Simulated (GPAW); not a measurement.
A run of GPAW 26.7.0 is set up as follows.

The input run.py:

```python
import json
import numpy as np
from ase import Atoms
from ase.constraints import FixSymmetry
from ase.filters import FrechetCellFilter
from ase.io import read, write
from ase.optimize import BFGS
from phonopy import Phonopy
from phonopy.structure.atoms import PhonopyAtoms
from gpaw import GPAW, PW

atoms = read('POSCAR')

calc = GPAW(mode=PW(600),
            xc='PBE',
            kpts={'size': (2, 5, 5), 'gamma': True},
            occupations={'name': 'fermi-dirac', 'width': 0.05},
            nbands=37,
            convergence={'density': 1e-06, 'eigenstates': 1e-09},
            maxiter=150,
            txt='gpaw.txt')
atoms.calc = calc
atoms.set_constraint(FixSymmetry(atoms))
BFGS(FrechetCellFilter(atoms), trajectory='relax.traj', logfile='-').run(fmax=0.005, steps=40)
atoms.set_constraint()
energy = atoms.get_potential_energy()
forces = atoms.get_forces()
stress = atoms.get_stress()
calc.write('gs.gpw')
write('result.traj', atoms)
print('Cell:', atoms.cell.cellpar().round(4))
print(atoms.get_scaled_positions().round(5))

def force_constants(scale):
    unit = PhonopyAtoms(symbols=atoms.get_chemical_symbols(), cell=atoms.cell[:] * scale**(1 / 3),
                        scaled_positions=atoms.get_scaled_positions())
    ph = Phonopy(unit, supercell_matrix=np.diag([1, 1, 1]), primitive_matrix=np.eye(3), symprec=1e-4)
    ph.generate_displacements(distance=0.01)
    forces = []
    for i, sc in enumerate(ph.supercells_with_displacements):
        a = Atoms(sc.symbols, cell=sc.cell, scaled_positions=sc.scaled_positions, pbc=True)
        c = GPAW(mode=PW(510),
                 xc='PBE',
                 kpts={'size': (2, 5, 5), 'gamma': True},
                 occupations={'name': 'fermi-dirac', 'width': 0.05},
                 nbands=37,
                 convergence={'density': 1e-06, 'eigenstates': 1e-09},
                 maxiter=150,
                 txt=f'disp-{scale:.3f}-{i:02d}.txt')
        a.calc = c
        f = a.get_forces()
        forces.append(f - f.mean(axis=0))
        print(f'displacement {i}: drift', f.mean(axis=0).round(5), flush=True)
    ph.forces = forces
    ph.produce_force_constants()
    ph.symmetrize_force_constants()
    return ph

qpoints = [[0.0, 0.0, 0.0]]
results = {}
for scale in [1.0]:
    ph = force_constants(scale)
    ph.run_qpoints(qpoints)
    nu = ph.qpoints.frequencies * 33.35641  # THz to cm^-1
    results[f'{scale:.3f}'] = nu.tolist()
    for qp, f in zip(qpoints, nu):
        print(scale, np.round(qp, 4), f.round(2))
json.dump(results, open('phonons.json', 'w'))
```

Contents of POSCAR:

```
GeSe
1.0
   10.7900000000      0.0000000000      0.0000000000
    0.0000000000      3.8200000000      0.0000000000
    0.0000000000      0.0000000000      4.3800000000
Se Ge
4 4
Direct
    0.1480000000      0.2500000000      0.5030000000
    0.6480000000      0.2500000000      0.9970000000
    0.3520000000      0.7500000000      0.0030000000
    0.8520000000      0.7500000000      0.4970000000
    0.8790000000      0.2500000000      0.1060000000
    0.3790000000      0.2500000000      0.3940000000
    0.6210000000      0.7500000000      0.6060000000
    0.1210000000      0.7500000000      0.8940000000
```

Potentials or basis: GPAW PAW data sets (gpaw-data 1.2.1), pw.

The run is started by

```console
$ OMP_NUM_THREADS=1 python run.py
```

Task: Predict the highest phonon frequency at Γ, LO-TO splitting left out.

Result: 220 cm⁻¹.

Task: Estimate the relaxed cell.

Result: a = 11.268 Å, b = 3.907 Å, c = 4.470 Å, α = 90.00°, β = 90.00°, γ = 90.00°.

Task: Estimate the space group after relaxing (to 0.05 Å).

Result: Pnma (No. 62).

Phonon frequencies in cm⁻¹ (negative: imaginary):
| q point | frequencies |
| --- | --- |
| (0.000, 0.000, 0.000) | 0 0 0 23 27 42 68 68 72 73 82 93 141 143 152 156 171 173 180 182 184 191 198 220 |

Caveat: the LO-TO splitting is left out.

The PBE phonon run behind this needed 60 min on one thread of AMD EPYC 7R43 (Zen 3). The host was shared with other jobs, which can slow a run.
